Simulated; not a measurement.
Charge transition levels of the H interstitial in AlGaP2, term by term

Computed with DFT PBE, scalar-relativistic, plane waves, PAW. Run with 420 eV cutoff, 2×2×2 k-mesh, shifted by half a step, Gaussian smearing of 0.01 eV, collinear spin in charge 0 alone.

Host crystal, relaxed:

```xyz
4
Lattice="3.8961 0.0000 0.0000 0.0000 3.8961 0.0000 0.0000 0.0000 5.5020" Properties=species:S:1:pos:R:3 pbc="T T T"
Al    1.9480    1.9480    2.7510
Ga    0.0000    0.0000    0.0000
P     0.0000    1.9480    1.3819
P     1.9480    0.0000    4.1201
```

The H interstitial was set at (0.500, 0.500, 0.000) of the host cell, in a supercell of 32 sites (668 Å³), relaxed at fixed cell in each charge q. The host's Kohn–Sham gap is 1.63 eV and its static dielectric constant 11.6 (mean). For each charge: the supercell's free energy over the neutral one with q electrons exchanged at the valence band top, F(q) − F(0) + qE_v; the image-charge term; and the term that aligns the potential far from the defect with the host's.

| q | F(q) − F(0) + qE_v (eV) | image charge (eV) | alignment (eV) |
| --- | --- | --- | --- |
| +1 | -0.200 | 0.205 | -0.010 |
| 0 | 0.000 | 0.000 | 0.000 |
| -1 | 1.178 | 0.205 | -0.082 |

Q: Add the terms and find the levels between neighbouring charges, ε(q/q′) = [A(q′) − A(q)]/(q − q′), with and without the two corrections.

A: A(q): -0.004 eV for +1, 0.000 eV for 0, 1.301 eV for -1.
| level | corrected (eV over E_v) | uncorrected (eV) |
| --- | --- | --- |
| (+1/0) | 0.00 | 0.20 |
| (0/-1) | 1.30 | 1.18 |

As a check, a point charge in a simple cubic cell of this volume has q²αe²/(2εL) = 0.202 q² eV (e² = 14.40 eV Å, α = 2.837, L = 8.74 Å); the shape of the real cell can change it somewhat. The term grows as q², so it pushes donor levels down and acceptor levels up. The program doubts the alignment for q = +1, -1, so levels beside it are uncertain by about that term.

Q: Which of these charges is lowest with the Fermi level at the valence band top, at mid-gap and at the conduction band bottom?

A: The line A(q) + qE_F that lies lowest gives the charge: +1 at E_F = 0.00 eV, 0 at E_F = 0.82 eV, -1 at E_F = 1.63 eV. Without the alignment that the program doubts, the level (+1/0) would lie at -0.01 eV, outside the gap, so these runs don't decide whether the defect changes charge there. Charges beyond those computed could lie lower near the band edges.

Q: The neutral defect forms at 2.27 eV with atoms taken from and returned to the elements. What are the formation energies at those three Fermi levels, and what share of sites would hold the defect at 1200 K with E_F at mid-gap, if the host still stood at that temperature?

A: E_f = E_f(0) + A(q) + qE_F = 2.27, 2.27, 1.94 eV. In the dilute limit the share is exp(−E_f/k_BT) = exp(−2.270/0.1034) = 2.9×10⁻¹⁰, leaving out degeneracy and vibrational entropy. This is the H-rich limit; a poorer supply of H, or a competing compound of it, raises E_f. The small cell and the narrow Kohn–Sham gap leave errors of tenths of an eV or more, which change the share by orders of magnitude.

Timing: 8 of the runs behind this needed 1.9 to 52 s of wall time each (median 17 s), on 1 to 4 threads of Arm Neoverse V2 (where recorded). For example: PBE single point (32 atoms), 7.1 s on 4 threads; PBE relaxation (3 runs, 33 atoms), 37 to 52 s each on 4 threads. Launch command of the longest: `dft run input.yaml --threads 4 --pin off --max-ram 6144MiB --backend cpu --events-out ev --progress --plain --runs-dir out`. Each time covers all that its run computed. Some machines were shared, and the program was a development build.
